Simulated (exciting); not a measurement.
# Si (Fd-3m) in exciting: further runs

Aim: see how the results for Si move with the level of theory and the settings. Levels: acPBE, SOGGA exchange with PBE correlation. Tasks: band structure.

Program: exciting sodium. These are calculated values, not measurements. Logs are shortened: lines on timing, memory, paths and dates and some standing lists are left out, and cuts for length are marked.

### Step 1. The structure

The structure is cubic, space group Fd-3m (No. 227). The conventional cell has a = 5.444 Å, b = 5.444 Å, c = 5.444 Å, α = 90.00°, β = 90.00°, γ = 90.00°. Around Si (site symmetry -43m) lie 4 Si at 2.36 Å.

### Step 2. Band structure, acPBE

Input file input.xml:

```xml
<input>
  <title>Si</title>
  <structure speciespath="./" tshift="false">
    <crystal scale="7.2740828278">
      <basevect>0.000000000000 0.707106781190 0.707106781190</basevect>
      <basevect>0.707106781190 0.000000000000 0.707106781190</basevect>
      <basevect>0.707106781190 0.707106781190 0.000000000000</basevect>
    </crystal>
    <species speciesfile="Si.xml" rmt="2">
      <atom coord="0.500000000000 0.500000000000 0.500000000000"/>
      <atom coord="0.750000000000 0.750000000000 0.750000000000"/>
    </species>
  </structure>
  <groundstate do="fromscratch" ngridk="8 8 8" rgkmax="6.5" gmaxvr="14" lmaxapw="10" lmaxmat="10" lmaxvr="8" xctype="GGA_AC_PBE" stype="Fermi Dirac" swidth="0.00183747" nempty="10" ValenceRelativity="iora*" epsengy="1e-05" epspot="1e-05" maxscl="60" outputlevel="high"/>
  <properties>
    <bandstructure>
      <plot1d>
        <path steps="120">
          <point coord="0 0 0" label="G"/>
          <point coord="0.5 0 0.5" label="X"/>
          <point coord="0.5 0.25 0.75" label="W"/>
          <point coord="0.375 0.375 0.75" label="K"/>
          <point coord="0 0 0" label="G"/>
          <point coord="0.5 0.5 0.5" label="L"/>
          <point coord="0.625 0.25 0.625" label="U"/>
          <point coord="0.5 0.25 0.75" label="W"/>
          <point coord="0.5 0.5 0.5" label="L"/>
          <point coord="0.375 0.375 0.75" label="K" breakafter="true"/>
          <point coord="0.625 0.25 0.625" label="U"/>
          <point coord="0.5 0 0.5" label="X"/>
        </path>
      </plot1d>
    </bandstructure>
  </properties>
</input>
```

Input file Si.xml (basis block):

```
    <basis>
      <default type="lapw" trialEnergy="0.1500" searchE="false"/>
      <custom l="0" type="apw+lo" trialEnergy="0.1500" searchE="true"/>
      <custom l="1" type="apw+lo" trialEnergy="0.1500" searchE="true"/>
      <lo l="0">
        <wf matchingOrder="1" trialEnergy="0.1500" searchE="true"/>
        <wf matchingOrder="2" trialEnergy="0.1500" searchE="true"/>
      </lo>
      <lo l="1">
        <wf matchingOrder="1" trialEnergy="0.1500" searchE="true"/>
        <wf matchingOrder="2" trialEnergy="0.1500" searchE="true"/>
      </lo>
      <lo l="2">
        <wf matchingOrder="0" trialEnergy="0.1500" searchE="false"/>
        <wf matchingOrder="1" trialEnergy="0.1500" searchE="false"/>
        <wf matchingOrder="2" trialEnergy="0.1500" searchE="false"/>
      </lo>
      <lo l="3">
        <wf matchingOrder="0" trialEnergy="0.1500" searchE="false"/>
        <wf matchingOrder="1" trialEnergy="0.1500" searchE="false"/>
        <wf matchingOrder="2" trialEnergy="0.1500" searchE="false"/>
      </lo>
    </basis>
```

Potentials or basis: all-electron LAPW+lo, shipped species files with second energy derivatives, valence relativity iora*.

The run is started by

```bash
OMP_NUM_THREADS=1 exciting_smp
```

INFO.OUT:

```text
================================================================================
EXCITING SODIUM started
[... 10 lines left out ...]

 Lattice vectors (cartesian) :
      0.0000000000      5.1435532945      5.1435532945
      5.1435532945      0.0000000000      5.1435532945
      5.1435532945      5.1435532945      0.0000000000

 Reciprocal lattice vectors (cartesian) :
     -0.6107825610      0.6107825610      0.6107825610
      0.6107825610     -0.6107825610      0.6107825610
      0.6107825610      0.6107825610     -0.6107825610

 Unit cell volume                           :     272.1571371848
 Brillouin zone volume                      :       0.9114227759

 Species :    1 (Si)
     parameters loaded from                 :    Si.xml
     name                                   :    silicon
     nuclear charge                         :     -14.00000000
     electronic charge                      :      14.00000000
     atomic mass                            :   51196.73454000
     muffin-tin radius                      :       2.00000000
     # of radial points in muffin-tin       :     300

     atomic positions (lattice) :
       1 :   0.50000000  0.50000000  0.50000000
       2 :   0.75000000  0.75000000  0.75000000

 Total number of atoms per unit cell        :       2

 Spin treatment                             :    spin-unpolarised

 Number of Bravais lattice symmetries       :      48
 Number of crystal symmetries               :      48

 k-point grid                               :       8    8    8
 Total number of k-points                   :      29
 k-point set is reduced with crystal symmetries

 R^MT_min * |G+k|_max (rgkmax)              :       6.50000000
 Species with R^MT_min                      :       1 (Si)
 Maximum |G+k| for APW functions            :       3.25000000
 Maximum |G| for potential and density      :      14.00000000
 Polynomial order for pseudochg. density    :       9

 G-vector grid sizes                        :      36    36    36
 Total number of G-vectors                  :   12627

 Maximum angular momentum used for
     APW functions                          :      10
     computing H and O matrix elements      :      10
     potential and density                  :       8
     inner part of muffin-tin               :       2

 Total nuclear charge                       :     -28.00000000
 Total electronic charge                    :      28.00000000
 Total core charge                          :      20.00000000
 Total valence charge                       :       8.00000000

 Effective Wigner radius, r_s               :       1.32390766

 Number of empty states                     :      10
 Total number of valence states             :      15

 Maximum Hamiltonian size                   :     209
 Maximum number of plane-waves              :     169
 Total number of local-orbitals             :      40

 Exchange-correlation type                  :     300
     acPBE (asymptotically corrected PBE), arXiv:1409.4834 (2014)
     Generalised gradient approximation (GGA)

[... 10 lines left out ...]
* Groundstate module started                                                   *
********************************************************************************
 Output level for this task is set to high

++++++++++++++++++++++++++++++++++++++++++++++++++++++++++++++++++++++++++++++++
[... 5 lines left out ...]
+ SCF iteration number :    1                                                  +
++++++++++++++++++++++++++++++++++++++++++++++++++++++++++++++++++++++++++++++++
 Total energy                               :      -581.88880383
 _______________________________________________________________
 Fermi energy                               :         0.19544072
 Kinetic energy                             :       581.40629626
 Coulomb energy                             :     -1121.08017724
 Exchange energy                            :       -41.07752092
 Correlation energy                         :        -1.13740193
 Sum of eigenvalues                         :      -317.68152727
 Effective potential energy                 :      -899.08782353
 Coulomb potential energy                   :      -845.00962366
 xc potential energy                        :       -54.07819987
 Hartree energy                             :       187.07652202
 Electron-nuclear energy                    :     -1219.16266770
 Nuclear-nuclear energy                     :       -88.99403156
 Madelung energy                            :      -698.57536541
 Core-electron kinetic energy               :         0.00000000
[... 332 lines left out ...]
 Electron charges :
     core                                   :        20.00000000
     core leakage                           :         0.00748353
     valence                                :         8.00000000
     interstitial                           :         4.45489229
     charge in muffin-tin spheres :
                  atom     1    Si          :        11.77255385
                  atom     2    Si          :        11.77255385
     total charge in muffin-tins            :        23.54510771
     total charge                           :        28.00000000

 RMS change in effective potential (target) :  0.749352E-09  ( 0.100000E-04)
 Absolute change in total energy   (target) :  0.707644E-06  ( 0.100000E-04)
 Charge distance                   (target) :  0.384711E-08  ( 0.100000E-04)

++++++++++++++++++++++++++++++++++++++++++++++++++++++++++++++++++++++++++++++++
| Convergency criteria checked for the last 2 iterations                       +
| Convergence targets achieved. Performing final SCF iteration                 +
++++++++++++++++++++++++++++++++++++++++++++++++++++++++++++++++++++++++++++++++
 Total energy                               :      -580.46250771
 _______________________________________________________________
 Fermi energy                               :         0.20913943
 Kinetic energy                             :       582.09495353
 Coulomb energy                             :     -1120.39772428
 Exchange energy                            :       -41.02047534
 Correlation energy                         :        -1.13926162
 Sum of eigenvalues                         :      -316.83037143
 Effective potential energy                 :      -898.92532496
 Coulomb potential energy                   :      -844.91779763
 xc potential energy                        :       -54.00752733
 Hartree energy                             :       186.48589509
 Electron-nuclear energy                    :     -1217.88958781
 Nuclear-nuclear energy                     :       -88.99403156
 Madelung energy                            :      -697.93882546
 Core-electron kinetic energy               :         0.00000000

 DOS at Fermi energy (states/Ha/cell)       :         0.01896496

 Electron charges :
     core                                   :        20.00000000
     core leakage                           :         0.00748353
     valence                                :         8.00000000
     interstitial                           :         4.45489229
     charge in muffin-tin spheres :
                  atom     1    Si          :        11.77255385
                  atom     2    Si          :        11.77255385
     total charge in muffin-tins            :        23.54510771
     total charge                           :        28.00000000

++++++++++++++++++++++++++++++++++++++++++++++++++++++++++++++++++++++++++++++++
[... 9 lines left out ...]
| EXCITING SODIUM stopped                                                      =
================================================================================
```

Run time: 27 s. Hardware: 1 thread of AMD EPYC 7R43 (Zen 3), shared host; peak memory 0.14 GiB.

Results:

```yaml
Free_energy: -15795.1895 eV
Band_gap_on_the_k_mesh: 0.69 eV, indirect (least direct gap 2.60 eV)
Band_gap_along_the_path: 0.65 eV, indirect (least direct gap 2.60 eV)
All_electrons_inside_the_program's_atomic_spheres: Si 11.77 (radii Si 2.0 bohr)
```

Levels at the corners of the path, in eV from the valence-band top:
| point | band 1 | band 2 | band 3 | band 4 | band 5 | band 6 | band 7 | band 8 | band 9 |
| --- | --- | --- | --- | --- | --- | --- | --- | --- | --- |
| Γ | -11.89 | 0.00 | 0.00 | 0.00 | 2.60 | 2.60 | 2.60 | 3.30 | 7.77 |
| X | -7.78 | -7.78 | -2.81 | -2.81 | 0.80 | 0.80 | 10.08 | 10.08 | 11.01 |
| W | -7.63 | -7.63 | -3.78 | -3.78 | 4.33 | 4.33 | 5.02 | 5.02 | 10.57 |
| K | -8.20 | -7.20 | -4.23 | -2.39 | 1.28 | 4.18 | 7.47 | 8.02 | 8.21 |
| Γ | -11.89 | 0.00 | 0.00 | 0.00 | 2.60 | 2.60 | 2.60 | 3.30 | 7.77 |
| L | -9.59 | -6.91 | -1.19 | -1.19 | 1.55 | 3.40 | 3.40 | 7.83 | 10.60 |
| U | -8.20 | -7.20 | -4.23 | -2.39 | 1.28 | 4.18 | 7.47 | 8.02 | 8.21 |
| W | -7.63 | -7.63 | -3.78 | -3.78 | 4.33 | 4.33 | 5.02 | 5.02 | 10.57 |
| L | -9.59 | -6.91 | -1.19 | -1.19 | 1.55 | 3.40 | 3.40 | 7.83 | 10.60 |
| K | -8.20 | -7.20 | -4.23 | -2.39 | 1.28 | 4.18 | 7.47 | 8.02 | 8.21 |
| U | -8.20 | -7.20 | -4.23 | -2.39 | 1.28 | 4.18 | 7.47 | 8.02 | 8.21 |
| X | -7.78 | -7.78 | -2.81 | -2.81 | 0.80 | 0.80 | 10.08 | 10.08 | 11.01 |

### Step 3. Band structure, SOGGA exchange with PBE correlation

Input file run_exciting.py:

```python
import subprocess
import xml.etree.ElementTree as ET
from ase.io import read
from ase.units import Bohr

atoms = read("Si.cif")
rmt = {'Si': 2.0}  # bohr
tasks = """
<groundstate do="fromscratch" ngridk="8 8 8" rgkmax="6.5" gmaxvr="14" lmaxapw="10" lmaxmat="10" lmaxvr="8" stype="Fermi Dirac" swidth="0.00183747" nempty="10" ValenceRelativity="iora*" epsengy="1e-05" epspot="1e-05" maxscl="60" outputlevel="normal">
  <libxc exchange="XC_GGA_X_SOGGA" correlation="XC_GGA_C_PBE"/>
</groundstate>
<properties>
  <bandstructure>
    <plot1d>
      <path steps="80">
        <point coord="0 0 0" label="G"/>
        <point coord="0.5 0 0.5" label="X"/>
        <point coord="0.5 0.25 0.75" label="W"/>
        <point coord="0.375 0.375 0.75" label="K"/>
        <point coord="0 0 0" label="G"/>
        <point coord="0.5 0.5 0.5" label="L"/>
        <point coord="0.625 0.25 0.625" label="U"/>
        <point coord="0.5 0.25 0.75" label="W"/>
        <point coord="0.5 0.5 0.5" label="L"/>
        <point coord="0.375 0.375 0.75" label="K" breakafter="true"/>
        <point coord="0.625 0.25 0.625" label="U"/>
        <point coord="0.5 0 0.5" label="X"/>
      </path>
    </plot1d>
  </bandstructure>
  <dos nwdos="300" winddos="-0.6 0.5" inttype="tetra" ngrdos="100" nsmdos="1"/>
  <chargedensityplot>
    <plot3d>
      <box grid="20 20 20">
        <origin coord="0 0 0"/>
        <point coord="1 0 0"/>
        <point coord="0 1 0"/>
        <point coord="0 0 1"/>
      </box>
    </plot3d>
  </chargedensityplot>
  <elfplot>
    <plot3d>
      <box grid="20 20 20">
        <origin coord="0 0 0"/>
        <point coord="1 0 0"/>
        <point coord="0 1 0"/>
        <point coord="0 0 1"/>
      </box>
    </plot3d>
  </elfplot>
  <exccplot>
    <plot3d>
      <box grid="20 20 20">
        <origin coord="0 0 0"/>
        <point coord="1 0 0"/>
        <point coord="0 1 0"/>
        <point coord="0 0 1"/>
      </box>
    </plot3d>
  </exccplot>
</properties>
"""

root = ET.Element("input")
ET.SubElement(root, "title").text = "Si"
structure = ET.SubElement(root, "structure", speciespath="./", tshift="false")
crystal = ET.SubElement(structure, "crystal", scale="1.0")
for vector in atoms.cell / Bohr:
    ET.SubElement(crystal, "basevect").text = " ".join(f"{x:.12f}" for x in vector)
symbols = atoms.get_chemical_symbols()
for element in dict.fromkeys(symbols):
    species = ET.SubElement(structure, "species", speciesfile=element + ".xml", rmt=str(rmt[element]))
    for symbol, position in zip(symbols, atoms.get_scaled_positions(wrap=False)):
        if symbol == element:
            ET.SubElement(species, "atom", coord=" ".join(f"{x:.12f}" for x in position))
root.extend(ET.fromstring("<tasks>" + tasks + "</tasks>"))
ET.indent(root)
ET.ElementTree(root).write("input.xml")
subprocess.run(["exciting_smp"], check=True)
```

Input file Si.cif:

```cif
data_Si
_cell_length_a 3.84927886
_cell_length_b 3.84927886
_cell_length_c 3.84927886
_cell_angle_alpha 60.00000000
_cell_angle_beta 60.00000000
_cell_angle_gamma 60.00000000
_space_group_name_H-M_alt 'P1'
_space_group_name_Hall 'P 1'
_space_group_IT_number 1
loop_
_space_group_symop_operation_xyz
'x,y,z'
loop_
_atom_site_label
_atom_site_type_symbol
_atom_site_symmetry_multiplicity
_atom_site_Wyckoff_symbol
_atom_site_fract_x
_atom_site_fract_y
_atom_site_fract_z
_atom_site_occupancy
Si1 Si 1 a 0.5000000000 0.5000000000 0.5000000000 1
Si2 Si 1 a 0.7500000000 0.7500000000 0.7500000000 1
```

Potentials or basis: all-electron LAPW+lo, shipped species files, valence relativity iora*.

The run is started by

```bash
OMP_NUM_THREADS=1 python run_exciting.py
```

Run time: 32 s. Hardware: 1 thread of AMD EPYC 7R43 (Zen 3), shared host; peak memory 0.14 GiB.

It converged, with:

| Item | Value |
| --- | --- |
| Free energy | -15751.0100 eV |
| Band gap on the k mesh | 0.46 eV, indirect (least direct gap 2.48 eV) |
| Band gap along the path | 0.41 eV, indirect (least direct gap 2.48 eV) |
| All electrons inside the program's atomic spheres | Si 11.75 (radii Si 2.0 bohr) |

Levels at the corners of the path, in eV from the valence-band top:
```
point  band 2  band 3  band 4  band 5  band 6  band 7
    Γ    0.00    0.00    0.00    2.48    2.48    2.48
    X   -7.82   -2.88   -2.88    0.54    0.54    9.99
    W   -7.65   -3.92   -3.92    4.13    4.13    4.89
    K   -7.23   -4.37   -2.45    1.04    4.00    7.37
    Γ    0.00    0.00    0.00    2.48    2.48    2.48
    L   -7.02   -1.21   -1.21    1.41    3.24    3.24
    U   -7.23   -4.37   -2.45    1.04    4.00    7.37
    W   -7.65   -3.92   -3.92    4.13    4.13    4.89
    L   -7.02   -1.21   -1.21    1.41    3.24    3.24
    K   -7.23   -4.37   -2.45    1.04    4.00    7.37
    U   -7.23   -4.37   -2.45    1.04    4.00    7.37
    X   -7.82   -2.88   -2.88    0.54    0.54    9.99
```

States per cell in windows of 1 eV (zero at the valence-band top; states under -8 eV left out):
```
from (eV)  total
     -8.0   0.30
     -7.0   0.88
     -6.0   0.38
     -5.0   0.59
     -4.0   1.11
     -3.0   1.37
     -2.0   1.12
     -1.0   0.28
      0.0   0.15
      1.0   0.66
      2.0   1.48
      3.0   1.63
      4.0   1.11
      5.0   1.22
      6.0   1.07
      7.0   1.34
```
